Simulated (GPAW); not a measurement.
# TlBiTe2 (R-3m) in GPAW: further runs, part 2 of 2

GPAW 26.7.0. Earlier steps stand in the parts before.

### Step 3. Band structure, PBE

The input, run.py:

```python
from ase import Atoms
from ase.dft.bandgap import bandgap
from ase.io import write
from ase.units import GPa
from gpaw import GPAW, PW

atoms = Atoms(['Bi', 'Tl', 'Te', 'Te'],
              cell=[[2.2633308437, 1.3067346719, 7.7058774315],
                    [-2.2633308437, 1.3067346719, 7.7058774315],
                    [0.0, -2.6134693437, 7.7058774315]],
              scaled_positions=[[0.5, 0.5, 0.5],
                                [0.0, 0.0, 0.0],
                                [0.25, 0.25, 0.25],
                                [0.75, 0.75, 0.75]],
              pbc=True)

calc = GPAW(mode=PW(600),
            xc='PBE',
            kpts={'size': (5, 5, 5), 'gamma': True},
            occupations={'name': 'fermi-dirac', 'width': 0.05},
            nbands=33,
            convergence={'density': 1e-05, 'energy': 1e-05},
            maxiter=150,
            txt='gpaw.txt')
atoms.calc = calc
energy = atoms.get_potential_energy()
forces = atoms.get_forces()
stress = atoms.get_stress()
calc.write('gs.gpw')
write('result.traj', atoms)
print(f'Energy: {energy:.6f} eV')
print('Forces (eV/A):')
print(forces.round(4))
print('Stress (GPa):', (stress / GPa).round(3))
print('Fermi level:', round(calc.get_fermi_level(), 4), 'eV')
print(f'Gap: {bandgap(calc)[0]:.4f} eV, direct: {bandgap(calc, direct=True)[0]:.4f} eV')

path = atoms.cell.bandpath('GLB1,BZGX,QFP1Z,LP', npoints=100, eps=1e-4)
bs_calc = calc.fixed_density(kpts=path, symmetry='off', nbands=56,
                             convergence={'bands': 'CBM+6.0', 'eigenstates': 1e-6}, txt='bands.txt')
bs = bs_calc.band_structure()
bs.write('bs.json')
print(f'Gap on the path: {bandgap(bs_calc)[0]:.4f} eV')
```

Potentials or basis: GPAW PAW data sets (gpaw-data 1.2.1), pw.

The run is started by

```sh
$ OMP_NUM_THREADS=1 python run.py
```

gpaw.txt:

```text
__  _  _
 | _ |_)|_||  |
 |__||  | ||/\| - 26.7.0

Input parameters:
  mode=PW(ecut=600.0),
  convergence={'density': 1e-05, 'energy': 1e-05},
  kpts=MonkhorstPack(size=(5, 5, 5), gamma=True),
  maxiter=150,
  nbands=33,
  occupations=Occupations(name='fermi-dirac', width=0.05),
  xc=XC(name='PBE')

Diagonalizing LCAO Hamiltonian
Converting LCAO to pw mode

       Te

       Bi

       Te

       Tl

Atoms  # Å, Bohr magnetons
|   | symbol |         x |        y |         z |    initial magnetic moments |
|---|--------|-----------|----------|-----------|-----------------------------|
| 0 |     Bi |  0.000000 | 0.000000 | 11.558816 | ( 0.0000,  0.0000,  0.0000) |
| 1 |     Tl |  0.000000 | 0.000000 |  0.000000 | ( 0.0000,  0.0000,  0.0000) |
| 2 |     Te |  0.000000 | 0.000000 |  5.779408 | ( 0.0000,  0.0000,  0.0000) |
| 3 |     Te | -0.000000 | 0.000000 | 17.338224 | ( 0.0000,  0.0000,  0.0000) |

Unit cell  # Å
| periodic |         x |         y |        z |  lengths |    angles |
|----------|-----------|-----------|----------|----------|-----------|
|      yes |  2.263331 |  1.306735 | 7.705877 | 8.137000 | 32.300000 |
|      yes | -2.263331 |  1.306735 | 7.705877 | 8.137000 | 32.300000 |
|      yes |  0.000000 | -2.613469 | 7.705877 | 8.137000 | 32.300000 |

Number of symmetries: 12
Symmetry operations  # r_c * U_cc + t_c -> r_c
|    | kind |            matrix            |
|----|------|------------------------------|
|  0 |  E   |  1, 0, 0,  0, 1, 0,  0, 0, 1 |
|  1 |  σ   |  1, 0, 0,  0, 0, 1,  0, 1, 0 |
|  2 |  σ   |  0, 1, 0,  1, 0, 0,  0, 0, 1 |
|  3 |  C3  |  0, 1, 0,  0, 0, 1,  1, 0, 0 |
|  4 |  C3  |  0, 0, 1,  1, 0, 0,  0, 1, 0 |
|  5 |  σ   |  0, 0, 1,  0, 1, 0,  1, 0, 0 |
|  6 |  C2  |  0, 0,-1,  0,-1, 0, -1, 0, 0 |
|  7 |  S6  |  0, 0,-1, -1, 0, 0,  0,-1, 0 |
|  8 |  S6  |  0,-1, 0,  0, 0,-1, -1, 0, 0 |
|  9 |  C2  |  0,-1, 0, -1, 0, 0,  0, 0,-1 |
| 10 |  C2  | -1, 0, 0,  0, 0,-1,  0,-1, 0 |
| 11 |  i   | -1, 0, 0,  0,-1, 0,  0, 0,-1 |

BZ-sampling:
  Number of BZ points: 125
  Number of IBZ points: 19

  Monkhorst-Pack size: [5, 5, 5]
  Monkhorst-Pack shift: [0, 0, 0]

K-points  # in reciprocal-cell coordinates
|     |                                coordinates |     weight |
|-----|--------------------------------------------|------------|
|   0 | (  0.00000000,   0.00000000,   0.00000000) | 0.00800000 |
|   1 | (  0.20000000,   0.00000000,  -0.20000000) | 0.04800000 |
|   2 | (  0.20000000,   0.00000000,   0.00000000) | 0.04800000 |
|   3 | (  0.20000000,   0.20000000,  -0.20000000) | 0.04800000 |
|   4 | (  0.20000000,   0.20000000,   0.00000000) | 0.04800000 |
|   5 | (  0.20000000,   0.20000000,   0.20000000) | 0.01600000 |
|   6 | (  0.40000000,  -0.20000000,  -0.20000000) | 0.04800000 |
|   7 | (  0.40000000,   0.00000000,  -0.40000000) | 0.04800000 |
|   8 | (  0.40000000,   0.00000000,  -0.20000000) | 0.09600000 |
|   9 | (  0.40000000,   0.00000000,   0.00000000) | 0.04800000 |
| ... |                                            |            |
|  18 | (  0.40000000,   0.40000000,   0.40000000) | 0.01600000 |

Plane wave coefficients: 4595
Cutoff: 600.0 eV

Spin-components: 1 (collinear spins)
Bands:           33
Projectors:      22
Spin-degeneracy: 2
Datatype:        complex128

Parallelization:
  kpt:    1
  domain: 1
  band:   1

Density:
  Valence electrons: 40.0
  Components: 1
  Grid points: [48 48 48]
  Charge: 0.0  # |e|

Potential:
  Grid points: [48 48 48]

species:
  Bi:
    name:    Bismuth
    Z:       83.0
    valence: 15
    core:    68
    charge:  0.0  # [|e|]
    compensation charges:
      type: gauss
      rc: 0.38  # [Å]
      lmax: 2
    cutoffs:
      filter: 2.23  # [Å]
      core: 2.33  # [Å]
    projectors
    | kind |    occ | energy [eV] | rcut [Å] |
    |------|--------|-------------|----------|
    |   6s |  2.000 |     -14.385 |    1.286 |
    |   6p |  3.000 |      -4.580 |    1.275 |
    |   5d | 10.000 |     -27.119 |    1.349 |
    |    s |        |      12.827 |    1.286 |
    |    p |        |      22.631 |    1.275 |
    |    d |        |       0.093 |    1.349 |

    Using partial waves for Bi as LCAO basis

  Tl:
    name:    Thallium
    Z:       81.0
    valence: 13
    core:    68
    charge:  0.0  # [|e|]
    compensation charges:
      type: gauss
      rc: 0.38  # [Å]
      lmax: 2
    cutoffs:
      filter: 2.11  # [Å]
      core: 2.55  # [Å]
    projectors
    | kind |    occ | energy [eV] | rcut [Å] |
    |------|--------|-------------|----------|
    |   6s |  2.000 |      -9.493 |    1.212 |
    |   6p |  1.000 |      -2.379 |    1.270 |
    |   5d | 10.000 |     -15.517 |    1.191 |
    |    s |        |      17.718 |    1.212 |
    |    p |        |      24.832 |    1.270 |
    |    d |        |      11.695 |    1.191 |

    Using partial waves for Tl as LCAO basis

  Te:
    name:    Tellurium
    Z:       52.0
    valence: 6
    core:    46
    charge:  0.0  # [|e|]
    compensation charges:
      type: gauss
      rc: 0.36  # [Å]
      lmax: 2
    cutoffs:
      filter: 2.09  # [Å]
      core: 3.17  # [Å]
    projectors
    | kind |    occ | energy [eV] | rcut [Å] |
    |------|--------|-------------|----------|
    |   5s |  2.000 |     -15.089 |    1.180 |
    |   5p |  4.000 |      -5.955 |    1.196 |
    |    s |        |      12.123 |    1.180 |
    |    p |        |      21.256 |    1.196 |
    |    d |        |       0.000 |    1.238 |

    Using partial waves for Te as LCAO basis

Reference energy: -1504474.730092  # eV

eigensolver:
  PPCG
  Converge bands: occupied
  niter=2

density mixing:
  MSR1-Mixer
  Pratt-step length: 0.05
  Maximum mixing coefficient: 0.75
  Old densities: 10
  SVD Regularization: 0.005
  Good broyden scale: 1.0
  Trust region scale: 1.0
  Backstep threshold: 4.0
  History deletion threshold: 6.0
  Fourier metric: weight=20.0, sigma=0.015

occupation numbers:
  Fermi-Dirac:
    width: 0.0500  # eV

poisson solver:
  ecut: 4800.0  # eV

xc functional:
  name: PBE with 2 nearest neighbor stencil

convergence criteria:
- Maximum integral of absolute [dens]ity change: 1e-05 electrons / valence electron
- Maximum [total energy] change in last 3 cyles: 1e-05 eV / valence electron
- Maximum integral of absolute [eigenst]ate change: 4e-08 eV^2 / valence electron
maximum number of iterations: 150

SCF iterations
|iter     | |      energy | eigst |  dens |
|---------|-|-------------|-------|-------|
|iter:   1| |  -14.870669 | -0.33 |       |
|iter:   2| |  -14.802481 | -2.32 | -1.35 |
|iter:   3| |  -14.643965 | -2.58 | -1.41 |
|iter:   4| |  -14.644175 | -3.61 | -1.82 |
|iter:   5| |  -14.648021 | -3.90 | -2.19 |
|iter:   6| |  -14.646767 | -4.66 | -2.55 |
|iter:   7| |  -14.646801 | -5.67 | -3.44 |
|iter:   8| |  -14.646810c| -6.20 | -3.83 |
|iter:   9| |  -14.646810c| -7.66c| -4.70 |
|iter:  10| |  -14.646810c| -7.68c| -5.11c|

Converged in 10 steps
Energy contributions relative to reference atoms: (reference = -1504474.730092)

Energy contributions:
  Kinetic:          36.791154
  Coulomb:         -36.277077
  Zero:             -1.112899
  External:          0.000000
  Xc:              -14.047755
  Entropy:          -0.000467
  Spinorbit:         0.000000
  ----------------------------
  Free energy:     -14.647044
  Extrapolated:    -14.646810

dipole moment: (-0.000000, -0.000000, -95.761851)  # |e|*Ang

Fermi level: 5.931
Eigenvalues  # (at kpt = [0.000, 0.000, 0.000])
| band index |      eig [eV] | occ [0-2] |
|------------|---------------|-----------|
|          0 |       -17.843 |     2.000 |
|        ... |               |           |
|         12 |        -3.885 |     2.000 |
|         13 |         0.597 |     2.000 |
|         14 |         3.633 |     2.000 |
|         15 |         3.922 |     2.000 |
|         16 |         3.922 |     2.000 |
|         17 |         4.606 |     2.000 |
[... 8 lines left out ...]
|         26 |        10.918 |     0.000 |
|         27 |        11.353 |     0.000 |
|        ... |               |           |
|         32 |        13.624 |     0.000 |

Gap: 0.278 eV
Transition (v -> c):
  (s=0, k=0, n=19, [0.00, 0.00, 0.00]) -> (s=0, k=0, n=20, [0.00, 0.00, 0.00])
No difference between direct/indirect transitions

Forces  # eV/Ang
|        x |        y |        z |
|----------|----------|----------|
|  0.00000 | -0.00000 |  0.00000 |  # Bi   0
| -0.00000 |  0.00000 |  0.00000 |  # Tl   1
| -0.00000 | -0.00000 | -0.84063 |  # Te   2
|  0.00000 |  0.00000 |  0.84063 |  # Te   3

Stress tensor  # eV/Ang^3
|         x |         y |        z |
|-----------|-----------|----------|
| -0.004971 | -0.000000 | 0.000000 |
| -0.000000 | -0.004971 | 0.000000 |
|  0.000000 |  0.000000 | 0.001166 |

# Writing to gs.gpw (mode='')
```

Hardware: 1 thread of Intel Xeon Platinum 8488C (Sapphire Rapids), shared host.

Results:

- Free energy: -14.6470 eV
- Pressure: 0.5 GPa
- Largest force: 0.841 eV/Å
- Band gap on the k mesh: 0.28 eV, direct
- Band gap along the path: 0.16 eV, indirect (least direct gap 0.28 eV)

Forces in eV/Å, atoms in the order of the input:
```
Bi   0.000  0.000  0.000
Tl   0.000  0.000  0.000
Te   0.000  0.000 -0.841
Te   0.000  0.000  0.841
```

Stress tensor (GPa, compression positive):
```
 0.80  0.00  0.00
 0.00  0.80  0.00
 0.00  0.00 -0.19
```

Levels at the corners of the path, in eV from the valence-band top:
| point | band 18 | band 19 | band 20 | band 21 | band 22 | band 23 |
| --- | --- | --- | --- | --- | --- | --- |
| Γ | -1.19 | -1.19 | 0.00 | 0.28 | 0.59 | 0.59 |
| L | -2.35 | -2.26 | -2.13 | 1.95 | 2.10 | 3.16 |
| B1 | -2.63 | -1.78 | -1.47 | 1.45 | 1.65 | 2.57 |
| B | -2.63 | -1.78 | -1.47 | 1.45 | 1.65 | 2.57 |
| Z | -1.38 | -1.38 | -0.99 | 1.01 | 1.01 | 1.45 |
| Γ | -1.19 | -1.19 | 0.00 | 0.28 | 0.59 | 0.59 |
| X | -2.45 | -2.13 | -0.86 | 0.71 | 2.21 | 2.35 |
| Q | -2.45 | -2.13 | -0.86 | 0.71 | 2.21 | 2.35 |
| F | -1.40 | -1.28 | -0.25 | 0.16 | 0.59 | 0.68 |
| P1 | -2.09 | -1.48 | -0.85 | 0.72 | 0.95 | 1.52 |
| Z | -1.38 | -1.38 | -0.99 | 1.01 | 1.01 | 1.45 |
| L | -2.35 | -2.26 | -2.13 | 1.95 | 2.10 | 3.16 |
| P | -2.09 | -1.48 | -0.85 | 0.72 | 0.95 | 1.52 |

Caveat: spin-orbit coupling is left out, which as a rule narrows the gap of such compounds by several tenths of an eV; the mesh misses the band edges, which the band path finds closer together; the cell's inner coordinates are idealised or old, which leaves forces on the atoms; the program warned that so skewed a cell can give wrong results. 

### Step 4. Band structure, PBEsol

run.py, as its differences from that of step 3:

```diff
@@ -4,3 +4,5 @@
 from ase.units import GPa
-from gpaw import GPAW, PW
+from gpaw import GPAW, PW, setup_paths
+
+setup_paths.insert(0, '.')
 
@@ -17,3 +19,3 @@
 calc = GPAW(mode=PW(600),
-            xc='PBE',
+            xc='PBEsol',
             kpts={'size': (5, 5, 5), 'gamma': True},
```

Potentials or basis: PAW data sets generated in the run's folder for this functional, pw.

The run is started by

```sh
$ gpaw-setup -f PBEsol Bi Te Tl
$ OMP_NUM_THREADS=1 python run.py
```

It converged, with:

```yaml
Free_energy: -16.1309 eV
Pressure: -2.0 GPa
Largest_force: 0.815 eV/Å
Band_gap_on_the_k_mesh: 0.23 eV, direct
Band_gap_along_the_path: 0.10 eV, indirect (least direct gap 0.23 eV)
```

Forces in eV/Å, atoms in the order of the input:
```
Bi   0.000  0.000  0.000
Tl   0.000  0.000  0.000
Te   0.000  0.000 -0.815
Te   0.000  0.000  0.815
```

Stress tensor (GPa, compression positive):
```
-1.66  0.00  0.00
 0.00 -1.66  0.00
 0.00  0.00 -2.71
```

Levels at the corners of the path, in eV from the valence-band top:
```csv
point,band 17,band 18,band 19,band 20,band 21,band 22,band 23,band 24
Γ,-1.85,-1.16,-1.16,0.00,0.23,0.59,0.59,3.89
L,-2.87,-2.35,-2.26,-2.12,1.96,2.09,3.15,3.17
B1,-3.23,-2.63,-1.78,-1.47,1.43,1.65,2.57,3.93
B,-3.23,-2.63,-1.78,-1.47,1.43,1.65,2.57,3.93
Z,-1.38,-1.36,-1.36,-1.01,1.01,1.01,1.44,2.56
Γ,-1.85,-1.16,-1.16,0.00,0.23,0.59,0.59,3.89
X,-3.50,-2.44,-2.14,-0.84,0.69,2.22,2.34,4.23
Q,-3.50,-2.44,-2.14,-0.84,0.69,2.22,2.34,4.23
F,-3.22,-1.37,-1.26,-0.25,0.10,0.58,0.67,2.92
P1,-3.16,-2.09,-1.46,-0.85,0.68,0.95,1.52,3.03
Z,-1.38,-1.36,-1.36,-1.01,1.01,1.01,1.44,2.56
L,-2.87,-2.35,-2.26,-2.12,1.96,2.09,3.15,3.17
P,-3.16,-2.09,-1.46,-0.85,0.68,0.95,1.52,3.03
```

Caveat: spin-orbit coupling is left out, which as a rule narrows the gap of such compounds by several tenths of an eV; the mesh misses the band edges, which the band path finds closer together; the cell's inner coordinates are idealised or old, which leaves forces on the atoms; the program warned that so skewed a cell can give wrong results.
